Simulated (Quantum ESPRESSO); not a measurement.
**ZnCdSeS: equation of state with LDA**

The system is ZnCdSeS.

```
Cd Se Zn S
1.0
     4.10752    0.00000    0.00000
    -2.05376    3.55722    0.00000
     0.00000    0.00000    6.82765
Cd Se Zn S
1 1 1 1
Direct
  0.00000 0.00000 0.51697
  0.33333 0.66667 0.35357
  0.33333 0.66667 0.98950
  0.00000 0.00000 0.89196
```

The cell comes from a database or a generator and needn't be the stable form of this composition.

```
Program             : Quantum ESPRESSO 7.5
Task                : equation of state
Functional          : LDA
Potentials or basis : GBRV 1.5 LDA
Cutoff              : 762 eV
Density cutoff      : 6095 eV
k mesh              : 8 × 8 × 4
Occupations         : fermi-dirac, width 0.05 eV
Spin                : no spin polarisation
```

The equilibrium volume is 22.75 Å³/atom (rough: see the caveat). The bulk modulus at fixed shape and positions is 69 GPa (rough).

Energy against volume, from the lowest point:
```tsv
volume (Å³/atom)	energy (meV/atom)
23.444	0.00
23.943	7.98
24.442	19.47
24.940	34.10
25.439	51.49
25.938	71.31
26.437	93.28
```

All runs of the series together: 11 min on 2 threads of Intel(R) Xeon(R) Platinum 8259CL CPU @ 2.50GHz (Skylake/Cascade Lake), with other jobs on the host.

Caveat: the minimum lies near or beyond the end of the volumes run; the cell was scaled at fixed shape and fractional positions, which overstates the stiffness of a crystal with free parameters, most of all of layers and chains.
